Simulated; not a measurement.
# ZrO2 (Fm-3m): reference runs

Aim: a first look at ZrO2 with PBEsol, on the cell as given and on a disturbed one.

Program: an electronic-structure code. These are calculated values, not measurements. Logs are shortened: lines on timing, memory, paths and dates and some standing lists are left out, and cuts for length are marked.

**1. Starting point**

It takes space group Fm-3m (No. 225, cubic). The conventional cell has a = 5.090 Å, b = 5.090 Å, c = 5.090 Å, α = 90.00°, β = 90.00°, γ = 90.00°. Zr (site symmetry m-3m) has 8 O at 2.20 Å as nearest neighbours. Around O (site symmetry -43m) lie 4 Zr at 2.20 Å.

Measurements of this composition are mostly on another form, of space group No. 14.

**2. Single point, PBEsol**

The input, input.yaml:

```yaml
crystal:
  lattice:
    - [0.0, 2.5450727058, 2.5450727058]
    - [2.5450727058, 0.0, 2.5450727058]
    - [2.5450727058, 2.5450727058, 0.0]
  atoms:
    - { symbol: Zr, position: [0.0, 0.0, 0.0] }
    - { symbol: O, position: [0.75, 0.75, 0.75] }
    - { symbol: O, position: [0.25, 0.25, 0.25] }
hamiltonian:
  xc: pbesol
  pseudopotentials: { kind: paw }
kpoints:
  mp_grid: { grid: [9, 9, 9] }
scf:
  occupations: { method: fermi_dirac, width: 0.05 }
output:
  forces: true
  stress: true
  eigenvalues: true
  write_density: true
  write_potential: true
  elf: true
  volumetric_format: npy
```

Potentials or basis: built-in PAW.

Command:

```console
> dft run input.yaml --threads 2 --pin off --max-ram 5632MiB --backend cpu --events-out ev --progress --plain --runs-dir out
```

Output:

```text
Warning: RAYON_NUM_THREADS=2 ignored (pool sized by the plan → 2); use --threads N
Engine: dft, aarch64-unknown-linux-gnu
Pseudopotentials: kind: paw
Pseudopotential: Zr, paw, valence charge 12, recommended cutoff 420 eV (normal), Zr.paw
Pseudopotential: O, paw, valence charge 6, recommended cutoff 420 eV (normal), O.paw
Functional definition: PBEsol
  exchange = pbesol_x
  correlation = pbesol_c
Crystal: 3 atoms, lattice volume = 32.971 Å³
Basis set: ecut = 420 eV, 645 PW (Γ), exchange–correlation on 50×50×50 points (8 copies of the dense FFT grid, shifted against one another)
Bands: 16, of which v1, the nominal top of the filled ones, is band 12 counted from 1 (11 counted from 0)
Symmetry: 48 space group operations
Space group: Fm-3m (ITA 225), of the structure as read, at distance tolerance 3.2e-5 Å
k-points: 35 of 729
Non-local potential: Zr, projectors of the file, l = 0: 3, l = 1: 2, l = 2: 2, l = 3: 2
Non-local potential: O, projectors of the file, l = 0: 2, l = 1: 2, l = 2: 1
PAW form: soft (Blöchl's): semilocal exchange-correlation on the pseudo side does not see the compensation charge
PAW frozen core: Zr, regenerated for the run's functional, and the local potential with it (the file was generated under x = pbe(κ = 0.804, μ = 0.2195149727645171), c = pbe(β = 0.06672455060314922))
PAW frozen core: O, regenerated for the run's functional, and the local potential with it (the file was generated under x = pbe(κ = 0.804, μ = 0.2195149727645171), c = pbe(β = 0.06672455060314922))
PAW one-centre angular grid: Zr, 590 points (default); XC on 64 Gauss nodes
PAW one-centre angular grid: O, 110 points (default); XC on 64 Gauss nodes
Initial density: superposition of atomic densities (neutral atoms: chi_scale 0, normalization atom), corrected by the library's trained network
Initial wavefunctions: pseudopotential atomic-orbital guess
Functional: x = pbesol(κ = 0.804, μ = 0.12345679012345678), c = pbesol(β = 0.046)
SCF iter   1: F=—  HF=-5255.640519 eV  |F-HF|=—  |Δ(HF+E_count)|=         —  Δρ=1.65e-2  dr2=7.23e-2  ethr=1.77e-3  ⟨swp⟩=5.6  Hψ=2610  notcnv=0
preconditioner: auto → none  [insulator: Δε(μ)=3.137 eV  Ē_g=17.114 eV  σ=0.050 eV  W_gap=1.00  n_scr=14 (ndim 8)  ℏωp=30.3 eV  f_vac=0.022  D(μ)=0.00/eV (n_scr^D=0)  ε∞_Penn≈4.1]
SCF iter   2: F=—  HF=-5255.632166 eV  |F-HF|=—  |Δ(HF+E_count)|=   8.35e-3  Δρ=1.15e-2  dr2=3.80e-2  ethr=3.01e-4  ⟨swp⟩=2.0  Hψ=1241  notcnv=0
SCF iter   3: F=—  HF=-5255.622323 eV  |F-HF|=—  |Δ(HF+E_count)|=   9.84e-3  Δρ=1.38e-3  dr2=4.25e-4  ethr=1.58e-4  ⟨swp⟩=2.0  Hψ=913  notcnv=0
SCF iter   4: F=—  HF=-5255.622265 eV  |F-HF|=—  |Δ(HF+E_count)|=   5.75e-5  Δρ=3.69e-4  dr2=1.55e-5  ethr=1.77e-6  ⟨swp⟩=2.0  Hψ=940  notcnv=0
SCF iter   5: F=—  HF=-5255.622308 eV  |F-HF|=—  |Δ(HF+E_count)|=   4.21e-5  Δρ=4.51e-5  dr2=6.51e-7  ethr=6.46e-8  ⟨swp⟩=2.7  Hψ=968  notcnv=0
SCF iter   6: F=-5255.622307 eV  HF=-5255.622307 eV  |F-HF|=2.80e-9  |Δ(HF+E_count)|=   1.29e-7  Δρ=5.25e-6  dr2=3.73e-9  ethr=4.17e-10  ⟨swp⟩=9.1  Hψ=4029  notcnv=0
SCF 1 converged in 6 iterations: F = -5255.622307 eV  dr2 = 3.73e-9
SCF converged after 6 iterations
Free energy (F): -5255.622307 eV
Harris-Foulkes:  -5255.622307 eV  (|F-HF|=2.80e-9)
Internal energy: -5255.622307 eV  (E = F + TS)
E sigma→0 (E₀):  -5255.622307 eV
Fermi energy:    13.672618 eV
--- Per-component energies (eV) ---
  E_band       = -63.452890
  E_kinetic    = 685.770304
  E_local      = -1138.207986  (includes V_loc(G=0)·N_el)
  E_nonlocal   = 173.378822
  E_hartree    = 373.563876
  E_xc         = -308.582513
  E_vxc        = -380.526260  (∫ρ·V_xc dr)
  E_paw        = -3203.339800  (= ΣΔE_a)
  E_vpaw       = -151.000351  (= ΣTr[D̂ρ^β])
  E_aug_tail   = 0.005006  (compensation charges beyond the density's cutoff)
  E_ewald      = -1838.446312
  E_core_change = 0.236296  (= ΣΔE_core)
  E_smearing   = -0.000000  (= −TS)
  E_closure    = -0.000000  (closes the sum)
  Σ components = -5255.622307   (vs F -5255.622307, Δ=0.00e0)
--- Forces (eV/Å), atoms counted from 1 ---
  atom   1  Zr    -0.00000000     0.00000000     0.00000000
  atom   2  O      0.00000000    -0.00000000    -0.00000000
  atom   3  O      0.00000000     0.00000000    -0.00000000
  max |Σ_I F_I| component: 4.92e-18 eV/Å
--- Stress (GPa, compression-positive) ---
       -3.799571       0.000000      -0.000000
       -0.000000      -3.799571      -0.000000
       -0.000000       0.000000      -3.799571
  P = ⅓ Tr σ = -3.7996 GPa (-37.996 kbar)
--- Band table (eV; the first three rows and the last of 35) ---
  k-point 0: bands = ["-35.9368", "-13.7942", "-13.7942", "-13.7942", "-6.1293", "-3.5145", "6.7299", "6.7299", "6.7299", "11.4713", "11.4713", "11.4713", "15.3009", "15.3009", "18.3820", "21.4070"]
  k-point 1: bands = ["-35.9312", "-13.8862", "-13.8027", "-13.8027", "-5.9513", "-3.6439", "6.8508", "6.8508", "7.0688", "11.1669", "11.2383", "11.2383", "15.5422", "15.5422", "18.7845", "20.9547"]
  k-point 2: bands = ["-35.9170", "-14.1054", "-13.8242", "-13.8242", "-5.5362", "-3.9062", "7.1613", "7.1613", "7.9081", "10.5186", "10.7902", "10.7902", "15.9467", "15.9467", "18.9060", "20.8244"]
  k-point 34: bands = ["-35.8739", "-14.3254", "-14.2135", "-13.9670", "-4.3995", "-4.3056", "7.0831", "7.5064", "9.3305", "9.7498", "10.7325", "11.6620", "16.3178", "16.5288", "18.2779", "18.4759"]
```

Run time: 0.8 s. Hardware: 2 threads of Arm Neoverse V2, shared host; peak memory 0.3 GiB.

Results:

| Property | Result |
| --- | --- |
| Free energy | -5255.6223 eV |
| Pressure | -3.8 GPa |
| Band gap on the k mesh | 3.34 eV, indirect (least direct gap 3.83 eV) |

Caveat: odd divisions of the mesh miss points on the zone boundary, where band edges often lie, so the gap on the mesh can be too wide; the pressure holds a Pulay correction of +0.7 GPa for the finite cutoff; the PAW data sets come from PBE, with cores solved anew for the run's functional, which leaves a small shift of forces and pressure. A k mesh can miss the band edges.

**3. Single point, PBEsol (atoms moved at random, drawn with an rms of 0.05 Å)**

The input, input.yaml:

```yaml
crystal:
  lattice:
    - [0.0, 2.5450727058, 2.5450727058]
    - [2.5450727058, 0.0, 2.5450727058]
    - [2.5450727058, 2.5450727058, 0.0]
  atoms:
    - { symbol: Zr, position: [-0.011851, -0.003907, 0.01853] }
    - { symbol: O, position: [0.755617, 0.755326, 0.734164] }
    - { symbol: O, position: [0.254322, 0.260901, 0.233401] }
hamiltonian:
  xc: pbesol
  pseudopotentials: { kind: paw }
kpoints:
  mp_grid: { grid: [9, 9, 9] }
scf:
  occupations: { method: fermi_dirac, width: 0.05 }
output:
  forces: true
  stress: true
  eigenvalues: true
```

Potentials or basis: built-in PAW.

Command:

```console
> dft run input.yaml --threads 2 --pin off --max-ram 5632MiB --backend cpu --events-out ev --progress --plain --runs-dir out
```

It took 7.6 s on 2 threads of Arm Neoverse V2, shared host; peak memory 0.48 GiB.

The run converged. Its results:

```yaml
Free_energy: -5255.5951 eV
Pressure: -2.6 GPa
Largest_force: 0.525 eV/Å
Band_gap_on_the_k_mesh: 3.41 eV, indirect (least direct gap 3.84 eV)
```

Forces in eV/Å, atoms in the order of the input:
```
Zr  -0.276 -0.238  0.377
O    0.316  0.156 -0.145
O   -0.039  0.082 -0.233
```

Stress tensor (GPa, compression positive):
```
-2.62  0.07 -0.48
 0.07 -2.62 -0.89
-0.48 -0.89 -2.66
```

Levels at points of the mesh, in eV from the valence-band top:
```csv
k point,band 8,band 9,band 10,band 11,band 12,band 13,band 14,band 15,band 16
"(0.00, 0.00, 0.00)",-5.24,-5.20,-0.64,-0.59,-0.53,3.41,3.48,6.37,9.36
```

Caveat: odd divisions of the mesh miss points on the zone boundary, where band edges often lie, so the gap on the mesh can be too wide; the pressure holds a Pulay correction of +0.8 GPa for the finite cutoff; the PAW data sets come from PBE, with cores solved anew for the run's functional, which leaves a small shift of forces and pressure.
